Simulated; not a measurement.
**Relaxation of Sc3InN**

Wanted: the geometry at rest of Sc3InN (a crystal from a database, its volume scaled a little), relaxing cell and atoms, and its electronic structure there.

All numbers below are computed with an electronic-structure code (DFT, PBE, no spin polarisation, plane waves, PAW).

## (1) The cell

It takes space group Pm-3m (No. 221, cubic). The conventional cell has a = 4.443 Å, b = 4.443 Å, c = 4.443 Å, α = 90.00°, β = 90.00°, γ = 90.00°. In (site symmetry m-3m) has 12 Sc at 3.14 Å as nearest neighbours. N (site symmetry m-3m) has 6 Sc at 2.22 Å as nearest neighbours. Sc (site symmetry 4/mmm) has 2 N at 2.22 Å as nearest neighbours.

Its coordinates follow in the input file.

It starts from an earlier solution of the starting cell (checkpoint.read).

## (2) Relaxing

Contents of input.yaml:

```yaml
crystal:
  lattice:
    - [4.443175, 0.0, 0.0]
    - [0.0, 4.443175, 0.0]
    - [0.0, 0.0, 4.443175]
  atoms:
    - { symbol: In, position: [0.0, 0.0, 0.0] }
    - { symbol: "N", position: [0.5, 0.5, 0.5] }
    - { symbol: Sc, position: [0.5, 0.5, 0.0] }
    - { symbol: Sc, position: [0.0, 0.5, 0.5] }
    - { symbol: Sc, position: [0.5, 0.0, 0.5] }
  symmetry: { tolerance: 0.0003 }
kpoints:
  mp_grid: { grid: [8, 8, 8], shift: [0, 0, 0] }
magnetization:
  spin_polarized: false
scf:
  occupations: { method: fermi_dirac }
  lower_state_search: "off"
hamiltonian:
  pseudopotentials: { kind: paw }
  xc: pbe
basis:
  ecutwfc: 420
  fft_grid_basis: typed
relax:
  max_steps: 80
  cell: { p_target: 0.0 }
output:
  forces: true
  stress: true
  eigenvalues: true
  bader: true
  populations: true
  elf: true
  write_potential: true
  volumetric_format: npy
  dos:
    e_range: [-12, 8]
    de: 0.05
    projected: { site_lists: { In: [In], "N": ["N"], Sc: [Sc] } }
checkpoint:
  read: saved_state
```

Started as:

```bash
$ dft run input.yaml --threads 2 --pin off --max-ram 2560MiB --backend cpu --events-out ev --progress --plain --runs-dir out
```

The program printed, cut to the lines that bear on the results:

```text
Warning: checkpoint.read: basis.xc_grid differs: saved 1, current 2 (points along each axis for each point of the dense box; where the key is left out runs that use forces, runs that use the stress, dielectric runs by a finite field, finite-displacement phonons, runs of [...]
Warning: RAYON_NUM_THREADS=2 ignored (pool sized by the plan → 2); use --threads N
[...]
Pseudopotentials: kind: paw
Pseudopotential: In, paw, valence charge 13, recommended cutoff 420 eV (normal), In.paw
Pseudopotential: N, paw, valence charge 5, recommended cutoff 420 eV (normal), N.paw
Pseudopotential: Sc, paw, valence charge 11, recommended cutoff 420 eV (normal), Sc.paw
Functional definition: PBE
[...]
Crystal: 5 atoms, lattice volume = 87.716 Å³
Basis set: ecut = 420 eV, 1743 PW (Γ), exchange–correlation on 60×60×60 points (8 copies of the dense FFT grid, shifted against one another)
Bands: 31, of which v1, the nominal top of the filled ones, is band 26 counted from 1 (25 counted from 0)
Symmetry: 48 space group operations
Space group: Pm-3m (ITA 221), of the structure as read, at distance tolerance 1.3e-3 Å
k-points: 35 of 512
[...]
SCF iter   1: F=—  HF=-12394.921358 eV  |F-HF|=—  |Δ(HF+E_count)|=         —  Δρ=9.50e-4  dr2=8.83e-4  ethr=1.80e-6  ⟨swp⟩=2.5  Hψ=6141  notcnv=0
[...]
relax step   1: F+E_penalty+E_count = -12394.92086430 eV  Δ(F+E_penalty+E_count) = +0.000e0 eV  max|allowed force component| = 3.355e-29 eV/Å  Δτ_max = 0.0000 Å  P = +2.035 GPa  Ω = 87.716 Å³  (6 SCF iters, dr2 threshold 1.00e-7 eV, accepted)
[...]
relax step   2: F+E_penalty+E_count = -12394.92752008 eV  Δ(F+E_penalty+E_count) = -6.656e-3 eV  max|allowed force component| = 9.992e-30 eV/Å  Δτ_max = 0.0000 Å  P = -0.795 GPa  Ω = 90.034 Å³  energy of the carried Pulay correction = -1.857e-3 eV  (6 SCF iters, dr2 threshold 5.00e-7 eV, accepted)
[...]
SCF iter   5: F=-12394.929752 eV  HF=-12394.929752 eV  |F-HF|=2.12e-8  |Δ(HF+E_count)|=   4.24e-7  Δρ=7.30e-6  dr2=5.52e-8  ethr=9.80e-10  ⟨swp⟩=9.5  Hψ=7272  notcnv=0
[...]
```

## (3) More of the same log

The log, continued:

```text
relax step   3: F+E_penalty+E_count = -12394.92975206 eV  Δ(F+E_penalty+E_count) = -2.232e-3 eV  max|allowed force component| = 1.183e-29 eV/Å  Δτ_max = 0.0000 Å  P = -0.023 GPa  Ω = 89.370 Å³  energy of the carried Pulay correction = -1.330e-3 eV  (5 SCF iters, dr2 threshold 5.00e-7 eV, accepted)
Initial wavefunctions: pseudopotential atomic-orbital guess (no wavefunctions were taken with the density)
iter 1 solved again at ethr=7.99e-9 eV; its pass at ethr=3.10e-3 eV (dr2=4.07e-6 eV) is discarded
SCF iter   1: F=—  HF=-12394.931598 eV  |F-HF|=—  |Δ(HF+E_count)|=         —  Δρ=6.80e-5  dr2=1.04e-6  ethr=7.99e-9  ⟨swp⟩=4.1  Hψ=7598  notcnv=0
preconditioner: auto → Kerker (q_TF=auto, 2.485 Å⁻¹)  [metal: Δε(μ)=0.040 eV  Ē_g=9.277 eV  σ=0.100 eV  W_gap=0.10  n_scr=26 (ndim 8)  ℏωp=20.4 eV  f_vac=0.000  D(μ)=2.41/eV (n_scr^D=18)]
SCF iter   2: F=—  HF=-12394.931238 eV  |F-HF|=—  |Δ(HF+E_count)|=   3.60e-4  Δρ=3.31e-5  dr2=3.22e-7  ethr=2.03e-9  ⟨swp⟩=2.1  Hψ=2012  notcnv=0
SCF iter   3: F=—  HF=-12394.931238 eV  |F-HF|=—  |Δ(HF+E_count)|=   1.93e-7  Δρ=1.66e-5  dr2=4.64e-8  ethr=6.32e-10  ⟨swp⟩=2.0  Hψ=1383  notcnv=0
SCF iter   4: F=—  HF=-12394.931239 eV  |F-HF|=—  |Δ(HF+E_count)|=   7.45e-8  Δρ=5.43e-6  dr2=6.29e-9  ethr=9.09e-11  ⟨swp⟩=2.0  Hψ=1369  notcnv=0
SCF iter   5: F=—  HF=-12394.931239 eV  |F-HF|=—  |Δ(HF+E_count)|=   7.63e-9  Δρ=1.26e-6  dr2=1.26e-9  ethr=1.23e-11  ⟨swp⟩=2.1  Hψ=1476  notcnv=0
SCF iter   6: F=—  HF=-12394.931239 eV  |F-HF|=—  |Δ(HF+E_count)|=  1.31e-10  Δρ=1.83e-7  dr2=5.04e-11  ethr=2.47e-12  ⟨swp⟩=2.0  Hψ=1417  notcnv=0
SCF iter   7: F=-12394.931239 eV  HF=-12394.931239 eV  |F-HF|=5.46e-12  |Δ(HF+E_count)|=  1.64e-11  Δρ=1.10e-7  dr2=5.84e-12  ethr=1.00e-12  ⟨swp⟩=5.7  Hψ=4317  notcnv=0
SCF 4 converged in 7 iterations: F = -12394.931239 eV  dr2 = 5.84e-12
relax step   4: F+E_penalty+E_count = -12394.93123854 eV  Δ(F+E_penalty+E_count) = -1.486e-3 eV  max|allowed force component| = 1.007e-29 eV/Å  Δτ_max = 0.0000 Å  P = -0.005 GPa  Ω = 89.370 Å³  stress off target by 5.25e-3 GPa  SCF on the basis re-selected at this cell (its energy is not comparable with the rows above)  (7 SCF iters)
basis re-selected at this cell: Δ(F+E_penalty+E_count) = -1.486e-3 eV, ΔP = +0.018 GPa vs the last step (what re-selecting the basis moved, of the pressure what is left beyond the Pulay correction that the steps carried, after the strain that the cell walked since its last selection, with what the two solves' SCF thresholds leave and, on support functions, any second-order correction that the steps lacked; it is no measure of the basis error at this ecutwfc). This SCF's stress stands 5.25e-3 GPa from its target on what of the cell is left free (relax.cell.stress_tol is 5.00e-2 GPa) and its largest allowed force component is 1.01e-29 eV/Å (relax.f_tol is 1.00e-2 eV/Å): within both
SCF converged after 7 iterations
Free energy (F): -12394.931239 eV
Harris-Foulkes:  -12394.931239 eV  (|F-HF|=5.46e-12)
Internal energy: -12394.852241 eV  (E = F + TS)
E sigma→0 (E₀):  -12394.891740 eV
Entropy (-TS):   -0.078997 eV (-15.799 meV/atom)
Fermi energy:    12.026065 eV
--- Per-component energies (eV) ---
  E_band       = -409.095613
  E_kinetic    = 1163.015418
  E_local      = -3459.540081  (includes V_loc(G=0)·N_el)
  E_nonlocal   = 657.493085
  E_hartree    = 1234.226367
  E_xc         = -593.051986
  E_vxc        = -569.561395  (∫ρ·V_xc dr)
  E_paw        = -7147.247283  (= ΣΔE_a)
  E_vpaw       = -668.955503  (= ΣTr[D̂ρ^β])
  E_aug_tail   = 0.000145  (compensation charges beyond the density's cutoff)
  E_ewald      = -4249.747905
  E_smearing   = -0.078997  (= −TS)
  E_closure    = 0.000000  (closes the sum)
  Σ components = -12394.931239   (vs F -12394.931239, Δ=0.00e0)
--- Forces (eV/Å), atoms counted from 1 ---
  atom   1  In     0.00000000     0.00000000     0.00000000
  atom   2  N      0.00000000     0.00000000    -0.00000000
  atom   3  Sc    -0.00000000    -0.00000000     0.00000000
  atom   4  Sc    -0.00000000    -0.00000000     0.00000000
  atom   5  Sc    -0.00000000     0.00000000    -0.00000000
  max |Σ_I F_I| component: 1.26e-29 eV/Å
--- Stress (GPa, compression-positive) ---
       -0.005247       0.000000      -0.000000
        0.000000      -0.005247       0.000000
       -0.000000       0.000000      -0.005247
  P = ⅓ Tr σ = -0.0052 GPa (-0.052 kbar)
--- Band table (eV; the first three rows and the last of 35) ---
  k-point 0: bands = ["-37.5892", "-37.4940", "-37.4940", "-16.4054", "-16.4054", "-16.4054", "-16.1779", "-16.1779", "-16.1779", "-16.0148", "-16.0148", "-16.0148", "-2.8511", "-2.0439", "-2.0439", "-2.0423", "-2.0423", "-2.0423", "4.8477", "8.9355", "8.9355", "8.9355", "11.1230", "11.1230", "11.4694", "11.4694", "11.4694", "13.4245", "13.4245", "13.4245", "14.2432"]
  k-point 1: bands = ["-37.5860", "-37.4972", "-37.4940", "-16.3969", "-16.3969", "-16.3942", "-16.1806", "-16.1806", "-16.1791", "-16.0333", "-16.0208", "-16.0208", "-2.7910", "-2.0420", "-2.0420", "-2.0408", "-2.0408", "-2.0382", "4.9407", "8.6674", "8.8888", "8.8888", "10.8655", "11.2411", "11.3907", "11.3907", "11.5088", "13.1124", "13.4104", "13.4104", "14.1617"]
  k-point 2: bands = ["-37.5770", "-37.5060", "-37.4939", "-16.3742", "-16.3742", "-16.3610", "-16.1893", "-16.1893", "-16.1820", "-16.0841", "-16.0356", "-16.0356", "-2.6408", "-2.0412", "-2.0374", "-2.0371", "-2.0371", "-2.0245", "5.1844", "8.1428", "8.7840", "8.7840", "10.0409", "11.2029", "11.2029", "11.5716", "11.6133", "12.9898", "13.5781", "13.5781", "13.9584"]
  k-point 34: bands = ["-37.5249", "-37.5249", "-37.5249", "-16.6485", "-16.3772", "-16.3772", "-16.3772", "-16.0572", "-16.0572", "-16.0572", "-15.9783", "-15.9783", "-2.0573", "-2.0573", "-2.0573", "-1.9877", "-1.9877", "-1.5573", "6.5718", "6.7692", "6.7692", "6.7692", "10.5565", "10.5565", "10.5565", "12.6416", "12.6416", "12.6416", "13.2042", "13.2042", "13.2042"]
--- Relaxed structure (3 steps of the walk, 3 accepted, 1 SCFs on fresh bases) ---
  F+E_penalty+E_count = -12394.93123854 eV   max|allowed force component| = 1.007e-29 eV/Å   (the final SCF, on the basis selected at the relaxed cell)
  cell:  # Å, volume = 89.3703 Å³
    - [4.470928449189179, 1.3240768367662246e-34, -2.5679065925163143e-34]
    - [-3.811736348266404e-34, 4.470928449189179, 0.0]
    - [-2.8888949165808538e-34, 0.0, 4.470928449189179]
  atoms:
    - { symbol: In, position: [-2.3117762343576644e-35, 1.3545563872234157e-37, -1.806075183087203e-36] }
    - { symbol: N, position: [0.5, 0.5, 0.5] }
    - { symbol: Sc, position: [0.5, 0.5, 4.515187957685184e-37] }
    - { symbol: Sc, position: [-1.4448601466123281e-36, 0.5, 0.5] }
    - { symbol: Sc, position: [0.5, -9.030375912742238e-38, 0.5] }
--- Löwdin populations: 5 sites ---
  site symbol       q [e]
     0     In     14.0662
     1      N      5.8420
     2     Sc     10.3086
     3     Sc     10.3086
     4     Sc     10.3086
  spilling = 0.003255 (of n_electrons = 51.000000)
--- Bader charges: 5 sites ---
  site symbol  charge [e]  shift [e]
     0     In     -2.0993     0.0000
     1      N     -2.0245     0.0002
     2     Sc      1.3746     0.0001
     3     Sc      1.3746     0.0001
     4     Sc      1.3746     0.0001
  estimated error of the sums over rays = 5.5e-4 e
```

It took 41 s on 2 threads of Arm Neoverse V1, shared host; peak memory 0.43 GiB.

Relaxation path:

| step | energy from step 1 (eV/cell) | largest force component (eV/Å) | pressure (GPa) | volume (Å³) |
| --- | --- | --- | --- | --- |
| 1 | 0.0000 | 0.0000 | 2.03 | 87.72 |
| 2 | -0.0067 | 0.0000 | -0.80 | 90.03 |
| 3 | -0.0089 | 0.0000 | -0.02 | 89.37 |
| 4 | -0.0104 | 0.0000 | -0.01 | 89.37 |

Step 1 is the start. Step 4 repeats the geometry before on a plane-wave basis chosen anew for that cell, so the energy can jump there without any move; the table keeps such jumps.

| input's cell | before | after | change |
| --- | --- | --- | --- |
| a (Å) | 4.443 | 4.471 | +0.6 % |
| b (Å) | 4.443 | 4.471 | +0.6 % |
| c (Å) | 4.443 | 4.471 | +0.6 % |
| volume (Å³/atom) | 17.54 | 17.87 | +1.9 % |

## (4) Total and projected density of states

States per cell by energy window, from dos.tsv and pdos.tsv (tetrahedra; eV from the Fermi level):

| from | to | total | In s | In p | N p | Sc s | Sc d |
| --- | --- | --- | --- | --- | --- | --- | --- |
| -8.0 | -7.0 | 0.02 | 0.01 | 0.00 | 0.00 | 0.01 | 0.00 |
| -7.0 | -6.0 | 1.24 | 0.57 | 0.04 | 0.08 | 0.39 | 0.11 |
| -6.0 | -5.0 | 1.13 | 0.38 | 0.06 | 0.28 | 0.13 | 0.26 |
| -5.0 | -4.0 | 3.21 | 0.16 | 0.15 | 1.81 | 0.21 | 0.82 |
| -4.0 | -3.0 | 2.45 | 0.02 | 0.09 | 1.72 | 0.06 | 0.45 |
| -3.0 | -2.0 | 1.67 | 0.04 | 0.65 | 0.17 | 0.19 | 0.58 |
| -2.0 | -1.0 | 3.95 | 0.03 | 1.63 | 0.11 | 0.13 | 1.95 |
| -1.0 | 0.0 | 1.19 | 0.00 | 0.08 | 0.01 | 0.02 | 1.07 |
| 0.0 | 1.0 | 3.27 | 0.00 | 0.04 | 0.06 | 0.06 | 3.00 |

The bands computed are complete only to about 1.2 eV above the Fermi level.

## (5) How the electrons are shared

Gathered by element (positive charge: electrons given up): Löwdin charges also hold the electrons that the projection spills.

| element | atoms | Bader charge (e) | Bader volume (Å³) | Löwdin charge (e) |
| --- | --- | --- | --- | --- |
| In | 1 | -2.10 | 36.9 | -1.07 |
| N | 1 | -2.02 | 15.0 | -0.84 |
| Sc | 3 | +1.37 | 12.5 | +0.69 |

Löwdin charges rest on a small set of atomic orbitals that misses 0.3 % of the electrons, so they need not add up to the cell's charge and can differ from Bader's even in sign.

## (6) Real-space fields

Maps in the plane spanned by a and c at height 0.500 along b (axes of the input's cell), one cell: a runs left to right (14 points from zero), c bottom to top (14 points), 90° apart. Inside the augmentation spheres the fields are the smooth ones.

Valence density. Ten steps from '0' (0.10 e/Å³) to '9' (7.41 e/Å³), finer at the low end (step k begins (100^(k/10) - 1)/99 of the way up):
```
00002699962000
00001467641000
00000234320000
32101234321012
76422456542246
99633578753369
99744688864479
99633578753369
76422456542246
32101234321012
00000234320000
00001467641000
00002699962000
00003799973000
```

ELF. Ten even steps from '0' (0.03) to '9' (0.82):
```
55301885881035
33200388830023
00000011100000
21002455542001
98304999994038
48815985895188
05815950595185
48815985895188
98304999994038
21002455542001
00000011100000
33200388830023
55301885881035
65302940492035
```

Atoms within 0.2 Å of the plane, in fractions of a and c: N at (0.50, 0.50), Sc at (0.50, 0.00), Sc at (1.00, 0.50).

Along short contacts, where the density is least:

| contact | length (Å) | minimum at (fraction) | density (e/Å³) | ELF |
| --- | --- | --- | --- | --- |
| N2–Sc3 | 2.236 | 0.50 | 0.401 | 0.16 |

## (7) Outcome

```
                                                 quantity                                                                      value
                                                    moves                                                                          2
                                            energy gained                                                               1.8 meV/atom
                                             largest move                                                                     0.00 Å
                     space group (0.01 Å), before / after                                                              Pm-3m / Pm-3m
                                                     cell  a = 4.471 Å, b = 4.471 Å, c = 4.471 Å, α = 90.00°, β = 90.00°, γ = 90.00°
                                                   volume                                                     17.87 Å³/atom (+1.9 %)
                                      pressure at the end                                                                  -0.01 GPa
           formation energy (elements from separate runs)                                                              -1.12 eV/atom
                                                character                                                                      metal
density of states, mean within 0.25 eV of the Fermi level                                                        2.5 per eV per cell
                                            Bader charges                                              In -2.10, N -2.02, Sc +1.37 e
```

The volume grew by 1.9 %, and the atoms end where they began within the cell; the energy fell by 1.8 meV per atom. With 48 symmetry operations imposed, the end may be a saddle point towards distortions that break them. It is a metal; within 0.25 eV of the Fermi level the density of states averages 2.5 per eV per cell, mostly Sc d (94 %). By Bader's partition Sc gives up most (+1.37 e) and In takes most (-2.10 e). Set against separate runs on the elements (In body-centred tetragonal, N2 molecule, Sc hcp), it forms at -1.12 eV per atom, so it holds against falling apart into elements.

Limits of this run: an odd count of electrons without spin polarisation forces a partly filled band.
